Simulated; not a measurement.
Runs of the program on BaO2. The structure is tetragonal, space group I4/mmm (No. 139). The conventional cell has a = 3.802 Å, b = 3.802 Å, c = 6.779 Å, α = 90.00°, β = 90.00°, γ = 90.00°. Around Ba (site symmetry 4/mmm) lie 10 O at 2.65 to 2.79 Å. O (site symmetry 4mm) has 1 O at 1.48 Å as nearest neighbours.

```csv
share of exact exchange,gap on the mesh (eV),pressure (GPa),largest force (eV/Å)
0.2,3.67,0.7,0.53
0.05,(a),2.3,0.08
0.15,3.35,1.2,0.38
0.1,(b),1.8,0.23
```

Alike in all rows: task single point; level HSE06 form with a typed share of exact exchange; potentials or basis built-in PAW; no spin polarisation; cell as given; k mesh 5 × 5 × 5; cutoff (eV) 420; smearing fermi-dirac 0.05 eV; the mesh is coarse, so values aren't converged.

Question: Estimate the missing entries.

Answer: (a) 2.72; (b) 3.03.

Caveats: all runs use coarse meshes; odd divisions of the mesh miss points on the zone boundary, where band edges often lie, so the gap on the mesh can be too wide; spin-orbit coupling is left out, which moves the levels of the heavy elements; the PAW data sets come from PBE, with cores solved anew for the run's functional, which leaves a small shift of forces and pressure; the thresholds are loose for stress.

A k mesh can miss the band edges, and the runs leave out spin-orbit coupling on Ba.

Run times: 4 timed runs behind this (inputs of 3 atoms) needed 32 to 39 s of wall time each, on 2 threads of Intel Xeon Platinum 8259CL (Skylake/Cascade Lake). Launch command: `dft run input.yaml --threads 2 --pin off --max-ram 5632MiB --backend cpu --events-out ev --progress --plain --runs-dir out`. The hosts were shared, so the times are rough. The program was a development build.
